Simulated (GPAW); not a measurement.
# InCuO3 (R3m) in GPAW: settings compared

The runs below take InCuO3 through band structure, with PBEsol, LDA.

All numbers are computed with GPAW 26.7.0; they aren't measurements. Logs are shortened: lines on timing, memory, paths and dates and some standing lists are left out, and cuts for length are marked. The log counts tension as positive stress, the text compression.

## Step 1: The structure

Symmetry: R3m, No. 160, trigonal system. Conventional cell: a = 3.447 Å, b = 3.447 Å, c = 17.122 Å, α = 90.00°, β = 90.00°, γ = 120.00°. In (site symmetry 3m) is surrounded by 6 O at 2.18 to 2.26 Å. Cu (site symmetry 3m) is surrounded by 5 O at 1.86 to 1.99 Å. Around O (site symmetry 3m) lie 3 Cu at 1.99 Å. O (site symmetry 3m) is surrounded by 1 Cu at 1.88 Å. O (site symmetry 3m) is surrounded by 1 Cu at 1.86 Å.

The cell comes from a database or a generator and needn't be the stable form of this composition.

## Step 2: Band structure, PBEsol

Contents of run.py:

```python
from ase import Atoms
from ase.dft.bandgap import bandgap
from ase.io import write
from ase.units import GPa
from gpaw import GPAW, PW, setup_paths

setup_paths.insert(0, '.')

atoms = Atoms(['In', 'Cu', 'O', 'O', 'O'],
              cell=[[1.7236670375, 0.9951596281, 5.707186773],
                    [-1.7236670375, 0.9951596281, 5.707186773],
                    [0.0, -1.9903192562, 5.707186773]],
              scaled_positions=[[0.497831, 0.497831, 0.497831],
                                [0.003053, 0.003053, 0.003053],
                                [0.343328, 0.343328, 0.343328],
                                [0.893412, 0.893412, 0.893412],
                                [0.11191, 0.11191, 0.11191]],
              pbc=True)

calc = GPAW(mode=PW(800),
            xc='PBEsol',
            kpts={'size': (6, 6, 6), 'gamma': True},
            occupations={'name': 'fermi-dirac', 'width': 0.05},
            nbands=37,
            convergence={'density': 1e-05, 'energy': 1e-05},
            maxiter=150,
            txt='gpaw.txt')
atoms.calc = calc
energy = atoms.get_potential_energy()
forces = atoms.get_forces()
stress = atoms.get_stress()
calc.write('gs.gpw')
write('result.traj', atoms)
print(f'Energy: {energy:.6f} eV')
print('Forces (eV/A):')
print(forces.round(4))
print('Stress (GPa):', (stress / GPa).round(3))
print('Fermi level:', round(calc.get_fermi_level(), 4), 'eV')
print(f'Gap: {bandgap(calc)[0]:.4f} eV, direct: {bandgap(calc, direct=True)[0]:.4f} eV')

path = atoms.cell.bandpath('GLB1,BZGX,QFP1Z,LP', npoints=60, eps=1e-4)
bs_calc = calc.fixed_density(kpts=path, symmetry='off', nbands=53,
                             convergence={'bands': 'CBM+6.0', 'eigenstates': 1e-6}, txt='bands.txt')
bs = bs_calc.band_structure()
bs.write('bs.json')
print(f'Gap on the path: {bandgap(bs_calc)[0]:.4f} eV')
```

Potentials or basis: PAW data sets generated in the run's folder for this functional, pw.

Launch:

```sh
gpaw-setup -f PBEsol Cu In O
OMP_NUM_THREADS=1 python run.py
```

gpaw.txt:

```text
__  _  _
 | _ |_)|_||  |
 |__||  | ||/\| - 26.7.0

Input parameters:
  mode=PW(ecut=800.0),
  convergence={'density': 1e-05, 'energy': 1e-05},
  kpts=MonkhorstPack(size=(6, 6, 6), gamma=True),
  maxiter=150,
  nbands=37,
  occupations=Occupations(name='fermi-dirac', width=0.05),
  xc=XC(name='PBEsol')

Diagonalizing LCAO Hamiltonian
Converting LCAO to pw mode

       O

       In

       O

       O

       Cu

Atoms  # Å, Bohr magnetons
|   | symbol |         x |         y |         z |    initial magnetic moments |
|---|--------|-----------|-----------|-----------|-----------------------------|
| 0 |     In | -0.000000 |  0.000000 |  8.523643 | ( 0.0000,  0.0000,  0.0000) |
| 1 |     Cu |  0.000000 |  0.000000 |  0.052272 | ( 0.0000,  0.0000,  0.0000) |
| 2 |      O |  0.000000 |  0.000000 |  5.878311 | ( 0.0000,  0.0000,  0.0000) |
| 3 |      O | -0.000000 | -0.000000 | 15.296607 | ( 0.0000,  0.0000,  0.0000) |
| 4 |      O |  0.000000 |  0.000000 |  1.916074 | ( 0.0000,  0.0000,  0.0000) |

Unit cell  # Å
| periodic |         x |         y |        z |  lengths |    angles |
|----------|-----------|-----------|----------|----------|-----------|
|      yes |  1.723667 |  0.995160 | 5.707187 | 6.044283 | 33.138397 |
|      yes | -1.723667 |  0.995160 | 5.707187 | 6.044283 | 33.138397 |
|      yes |  0.000000 | -1.990319 | 5.707187 | 6.044283 | 33.138397 |

Number of symmetries: 6
Symmetry operations  # r_c * U_cc + t_c -> r_c
|   | kind |            matrix            |
|---|------|------------------------------|
| 0 |  E   |  1, 0, 0,  0, 1, 0,  0, 0, 1 |
| 1 |  σ   |  1, 0, 0,  0, 0, 1,  0, 1, 0 |
| 2 |  σ   |  0, 1, 0,  1, 0, 0,  0, 0, 1 |
| 3 |  C3  |  0, 1, 0,  0, 0, 1,  1, 0, 0 |
| 4 |  C3  |  0, 0, 1,  1, 0, 0,  0, 1, 0 |
| 5 |  σ   |  0, 0, 1,  0, 1, 0,  1, 0, 0 |

BZ-sampling:
  Number of BZ points: 216
  Number of IBZ points: 32

  Monkhorst-Pack size: [6, 6, 6]
  Monkhorst-Pack shift: [0.08333333333333333, 0.08333333333333333, 0.08333333333333333]

K-points  # in reciprocal-cell coordinates
|     |                                coordinates |     weight |
|-----|--------------------------------------------|------------|
|   0 | (  0.00000000,   0.00000000,   0.00000000) | 0.00462963 |
|   1 | (  0.16666667,   0.00000000,  -0.16666667) | 0.02777778 |
|   2 | (  0.16666667,   0.00000000,   0.00000000) | 0.02777778 |
|   3 | (  0.16666667,   0.16666667,  -0.16666667) | 0.02777778 |
|   4 | (  0.16666667,   0.16666667,   0.00000000) | 0.02777778 |
|   5 | (  0.16666667,   0.16666667,   0.16666667) | 0.00925926 |
|   6 | (  0.33333333,  -0.16666667,  -0.16666667) | 0.02777778 |
|   7 | (  0.33333333,   0.00000000,  -0.33333333) | 0.02777778 |
|   8 | (  0.33333333,   0.00000000,  -0.16666667) | 0.05555556 |
|   9 | (  0.33333333,   0.00000000,   0.00000000) | 0.02777778 |
| ... |                                            |            |
|  31 | (  0.50000000,   0.50000000,   0.50000000) | 0.00462963 |

Plane wave coefficients: 3038
Cutoff: 800.0 eV

Spin-components: 1 (collinear spins)
Bands:           37
Projectors:      27
Spin-degeneracy: 2
Datatype:        complex128

Parallelization:
  kpt:    1
  domain: 1
  band:   1

Density:
  Valence electrons: 42.0
  Components: 1
  Grid points: [40 40 40]
  Charge: 0.0  # |e|

Potential:
  Grid points: [40 40 40]

species:
  In:
    name:    Indium
    Z:       49.0
    valence: 13
    core:    36
    charge:  0.0  # [|e|]
    compensation charges:
      type: gauss
      rc: 0.36  # [Å]
      lmax: 2
    cutoffs:
      filter: 2.09  # [Å]
      core: 2.48  # [Å]
    projectors
    | kind |    occ | energy [eV] | rcut [Å] |
    |------|--------|-------------|----------|
    |   5s |  2.000 |      -8.248 |    1.185 |
    |   5p |  1.000 |      -2.521 |    1.244 |
    |   4d | 10.000 |     -18.596 |    1.148 |
    |    s |        |      18.964 |    1.185 |
    |    p |        |      24.691 |    1.244 |
    |    d |        |       8.615 |    1.148 |

    Using partial waves for In as LCAO basis

  Cu:
    name:    Copper
    Z:       29.0
    valence: 11
    core:    18
    charge:  0.0  # [|e|]
    compensation charges:
      type: gauss
      rc: 0.33  # [Å]
      lmax: 2
    cutoffs:
      filter: 2.06  # [Å]
      core: 2.43  # [Å]
    projectors
    | kind |    occ | energy [eV] | rcut [Å] |
    |------|--------|-------------|----------|
    |   4s |  1.000 |      -4.607 |    1.164 |
    |   4p |  0.000 |      -0.637 |    1.164 |
    |   3d | 10.000 |      -5.060 |    1.058 |
    |    s |        |      22.604 |    1.164 |
    |    p |        |      26.574 |    1.164 |
    |    d |        |      22.151 |    1.058 |

    Using partial waves for Cu as LCAO basis

  O:
    name:    Oxygen
    Z:       8.0
    valence: 6
    core:    2
    charge:  0.0  # [|e|]
    compensation charges:
      type: gauss
      rc: 0.21  # [Å]
      lmax: 2
    cutoffs:
      filter: 1.17  # [Å]
      core: 0.83  # [Å]
    projectors
    | kind |    occ | energy [eV] | rcut [Å] |
    |------|--------|-------------|----------|
    |   2s |  2.000 |     -23.808 |    0.688 |
    |   2p |  4.000 |      -8.972 |    0.598 |
    |    s |        |       3.404 |    0.688 |
    |    p |        |      18.239 |    0.598 |
    |    d |        |       0.000 |    0.619 |

    Using partial waves for O as LCAO basis

Reference energy: -210988.990522  # eV

eigensolver:
  PPCG
  Converge bands: occupied
  niter=2

density mixing:
  MSR1-Mixer
  Pratt-step length: 0.05
  Maximum mixing coefficient: 0.75
  Old densities: 10
  SVD Regularization: 0.005
  Good broyden scale: 1.0
  Trust region scale: 1.0
  Backstep threshold: 4.0
  History deletion threshold: 6.0
  Fourier metric: weight=20.0, sigma=0.015

occupation numbers:
  Fermi-Dirac:
    width: 0.0500  # eV

poisson solver:
  ecut: 6400.0  # eV

xc functional:
  name: PBEsol with 2 nearest neighbor stencil

convergence criteria:
- Maximum integral of absolute [dens]ity change: 1e-05 electrons / valence electron
- Maximum [total energy] change in last 3 cyles: 1e-05 eV / valence electron
- Maximum integral of absolute [eigenst]ate change: 4e-08 eV^2 / valence electron
maximum number of iterations: 150

SCF iterations
|iter     | |      energy | eigst |  dens |
|---------|-|-------------|-------|-------|
|iter:   1| |  -37.300593 | +0.28 |       |
|iter:   2| |  -33.076895 | -1.41 | -0.83 |
|iter:   3| |  -29.048231 | -1.27 | -0.93 |
|iter:   4| |  -28.736718 | -2.09 | -1.30 |
|iter:   5| |  -28.674531 | -3.53 | -1.53 |
|iter:   6| |  -28.651937 | -3.33 | -1.76 |
|iter:   7| |  -28.651713 | -4.85 | -2.72 |
|iter:   8| |  -28.651845c| -5.30 | -3.07 |
|iter:   9| |  -28.651788c| -5.59 | -3.35 |
|iter:  10| |  -28.651810c| -6.85 | -3.77 |
|iter:  11| |  -28.651799c| -7.90c| -4.38 |
|iter:  12| |  -28.651803c| -8.07c| -4.90 |
|iter:  13| |  -28.651802c| -8.09c| -5.29c|

Converged in 13 steps
Energy contributions relative to reference atoms: (reference = -210988.990522)

Energy contributions:
  Kinetic:          19.791257
  Coulomb:         -22.847368
  Zero:              0.787076
  External:          0.000000
  Xc:              -26.372093
  Entropy:          -0.021348
  Spinorbit:         0.000000
  ----------------------------
  Free energy:     -28.662476
  Extrapolated:    -28.651802

dipole moment: (-0.000000, -0.000000, -36.490264)  # |e|*Ang

Fermi level: 5.650
Eigenvalues  # (at kpt = [0.000, 0.000, 0.000])
| band index |      eig [eV] | occ [0-2] |
|------------|---------------|-----------|
|          0 |       -13.479 |     2.000 |
|        ... |               |           |
|         12 |         2.013 |     2.000 |
|         13 |         2.013 |     2.000 |
|         14 |         2.957 |     2.000 |
|         15 |         2.957 |     2.000 |
|         16 |         3.836 |     2.000 |
|         17 |         4.313 |     2.000 |
|         18 |         4.313 |     2.000 |
|         19 |         4.594 |     2.000 |
|         20 |         5.920 |     0.009 |
|         21 |         5.920 |     0.009 |
|         22 |         6.749 |     0.000 |
|         23 |        11.367 |     0.000 |
|         24 |        12.366 |     0.000 |
|         25 |        15.801 |     0.000 |
|         26 |        15.801 |     0.000 |
|         27 |        18.521 |     0.000 |
|        ... |               |           |
|         36 |        25.822 |     0.000 |

No gap
No difference between direct/indirect transitions

Forces  # eV/Ang
|        x |        y |        z |
|----------|----------|----------|
|  0.00000 | -0.00000 | -0.04251 |  # In   0
| -0.00000 |  0.00000 | -0.09129 |  # Cu   1
|  0.00000 |  0.00000 |  0.05039 |  # O    2
|  0.00000 | -0.00000 | -0.16478 |  # O    3
|  0.00000 |  0.00000 |  0.24821 |  # O    4

Stress tensor  # eV/Ang^3
|        x |         y |         z |
|----------|-----------|-----------|
| 0.039290 |  0.000000 |  0.000000 |
| 0.000000 |  0.039290 | -0.000000 |
| 0.000000 | -0.000000 |  0.033458 |

# Writing to gs.gpw (mode='')
```

It took 5.7 min on 1 thread of Arm Neoverse V2, shared host; peak memory 0.6 GiB.

What came out:

- Free energy: -28.6625 eV
- Pressure: -6.0 GPa
- Largest force: 0.248 eV/Å
- Band gap along the path: none (metal or under the smearing width)

Forces on the atoms (eV/Å):
```
In   0.000  0.000 -0.043
Cu   0.000  0.000 -0.091
O    0.000  0.000  0.050
O    0.000  0.000 -0.165
O    0.000  0.000  0.248
```

Levels at the corners of the path, in eV from the Fermi level:
| point | band 18 | band 19 | band 20 | band 21 | band 22 | band 23 | band 24 |
| --- | --- | --- | --- | --- | --- | --- | --- |
| Γ | -1.34 | -1.34 | -1.06 | 0.27 | 0.27 | 1.10 | 5.72 |
| L | -2.26 | -2.12 | -0.99 | -0.87 | 0.13 | 4.55 | 6.58 |
| B1 | -2.29 | -1.96 | -1.77 | -0.78 | 0.58 | 5.05 | 7.96 |
| B | -2.29 | -1.96 | -1.77 | -0.78 | 0.58 | 5.05 | 7.96 |
| Z | -1.66 | -1.66 | -1.17 | 0.27 | 0.27 | 2.72 | 4.55 |
| Γ | -1.34 | -1.34 | -1.06 | 0.27 | 0.27 | 1.10 | 5.72 |
| X | -2.26 | -2.10 | -1.73 | -0.79 | 0.57 | 5.06 | 8.01 |
| Q | -2.26 | -2.10 | -1.73 | -0.79 | 0.57 | 5.06 | 8.01 |
| F | -2.49 | -1.24 | -1.05 | -1.04 | 0.48 | 4.56 | 6.57 |
| P1 | -2.35 | -1.43 | -1.00 | -0.95 | 0.41 | 4.54 | 6.48 |
| Z | -1.66 | -1.66 | -1.17 | 0.27 | 0.27 | 2.72 | 4.55 |
| L | -2.26 | -2.12 | -0.99 | -0.87 | 0.13 | 4.55 | 6.58 |
| P | -2.35 | -1.43 | -1.00 | -0.95 | 0.41 | 4.54 | 6.48 |

Caveat: with these Cu and Au data sets, volumes or pressures lay over 1.5 % or 2 GPa off other programs in two to four cells of ten; spin-orbit coupling is left out, which moves the levels of the heavy elements; the run has no spin polarisation; semilocal functionals often make such compounds metallic where correlation or magnetic order opens a gap, which also shifts bond lengths; the program warned that so skewed a cell can give wrong results.

## Step 3: Band structure, LDA

run.py: that of step 2 with these lines changed.

```diff
@@ -4,5 +4,3 @@
 from ase.units import GPa
-from gpaw import GPAW, PW, setup_paths
-
-setup_paths.insert(0, '.')
+from gpaw import GPAW, PW
 
@@ -20,3 +18,3 @@
 calc = GPAW(mode=PW(800),
-            xc='PBEsol',
+            xc='LDA',
             kpts={'size': (6, 6, 6), 'gamma': True},
```

Potentials or basis: the program's PAW data sets (release 1.2.1) made for this functional, pw.

Launch:

```sh
OMP_NUM_THREADS=1 python run.py
```

Wall time 5.6 min (1 thread of Arm Neoverse V2, shared host); peak memory 0.6 GiB.

It converged, with:

```yaml
Free_energy: -30.9200 eV
Pressure: -12.1 GPa
Largest_force: 0.110 eV/Å
Band_gap_along_the_path: none (metal or under the smearing width)
```

Forces in eV/Å, atoms in the order of the input:
```
In   0.000  0.000 -0.096
Cu   0.000  0.000 -0.063
O    0.000  0.000  0.069
O    0.000  0.000 -0.019
O    0.000  0.000  0.110
```

Stress tensor (GPa, compression positive):
```
-12.12   0.00   0.00
  0.00 -12.12   0.00
  0.00   0.00 -11.93
```

Levels at the corners of the path, in eV from the Fermi level:
```
point  band 17  band 18  band 19  band 20  band 21  band 22  band 23  band 24
    Γ    -1.82    -1.30    -1.30    -1.03     0.27     0.27     1.10     5.68
    L    -2.34    -2.25    -2.11    -0.96    -0.86     0.13     4.47     6.56
   B1    -2.43    -2.30    -1.94    -1.75    -0.74     0.58     4.95     7.92
    B    -2.43    -2.30    -1.94    -1.75    -0.74     0.58     4.95     7.92
    Z    -2.15    -1.64    -1.64    -1.17     0.27     0.27     2.69     4.54
    Γ    -1.82    -1.30    -1.30    -1.03     0.27     0.27     1.10     5.68
    X    -2.41    -2.26    -2.08    -1.71    -0.75     0.56     4.97     7.97
    Q    -2.41    -2.26    -2.08    -1.71    -0.75     0.56     4.97     7.97
    F    -2.97    -2.50    -1.24    -1.01    -1.00     0.48     4.48     6.55
   P1    -2.59    -2.34    -1.41    -0.96    -0.93     0.40     4.46     6.46
    Z    -2.15    -1.64    -1.64    -1.17     0.27     0.27     2.69     4.54
    L    -2.34    -2.25    -2.11    -0.96    -0.86     0.13     4.47     6.56
    P    -2.59    -2.34    -1.41    -0.96    -0.93     0.40     4.46     6.46
```

Caveat: with these Cu and Au data sets, volumes or pressures lay over 1.5 % or 2 GPa off other programs in two to four cells of ten; spin-orbit coupling is left out, which moves the levels of the heavy elements; the run has no spin polarisation; semilocal functionals often make such compounds metallic where correlation or magnetic order opens a gap, which also shifts bond lengths; the program warned that so skewed a cell can give wrong results.
